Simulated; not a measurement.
## BN: band structure with r2SCAN

**Experimental background.**

From a printed reference work, monograph, for a bulk crystal of BN at 300 K: band gap 6.4 eV (indirect).

The system is BN.

```xyz
2
Lattice="0.0000 1.8130 1.8130 1.8130 0.0000 1.8130 1.8130 1.8130 0.0000" Properties=species:S:1:pos:R:3 pbc="T T T"
N     0.9065    0.9065    0.9065
B     0.0000    0.0000    0.0000
```

The cell is a database's computed one.

```yaml
Program: an electronic-structure code
Task: band structure
Functional: r2SCAN
Potentials_or_basis: all-electron LAPW, scalar-relativistic
Cutoff: 446 eV (chosen from the basis error)
Basis_error_allowed: 0.001 eV/atom
k_mesh: 13 × 13 × 13
Occupations: fermi-dirac, width 0.05 eV
Spin: no spin polarisation
```

The pressure is -5.1 GPa, the band gap on the k mesh is 5.05 eV, indirect (least direct gap 9.50 eV) and the band gap along the path is 4.98 eV, indirect (least direct gap 9.50 eV).

Levels at the corners of the path, in eV from the valence-band top:
```csv
point,band 3,band 4,band 5,band 6,band 7,band 8,band 9,band 10
Γ,-21.19,0.00,0.00,0.00,9.50,9.50,9.50,10.90
X,-15.53,-9.26,-5.05,-5.05,4.98,9.76,19.14,19.14
W,-15.24,-7.93,-7.13,-6.61,10.30,14.16,15.41,15.41
K,-15.47,-8.46,-7.82,-4.19,7.48,13.60,16.87,17.77
Γ,-21.19,0.00,0.00,0.00,9.50,9.50,9.50,10.90
L,-16.94,-10.99,-1.99,-1.99,10.66,11.44,11.44,16.31
U,-15.47,-8.46,-7.82,-4.19,7.48,13.60,16.87,17.77
W,-15.24,-7.93,-7.13,-6.61,10.30,14.16,15.41,15.41
```

Run time: 8.8 s on 1 thread of Arm Neoverse V2, on a shared host, peak memory 0.27 GiB.

Measured gap of BN: 6.4 eV (indirect; 300 K; a printed reference work, monograph). This calculation gives 4.98 eV (-1.42 eV). The value is that of r2SCAN, without temperature or zero-point motion. The cell is a database's relaxed one, not the measured one, which moves gaps too.
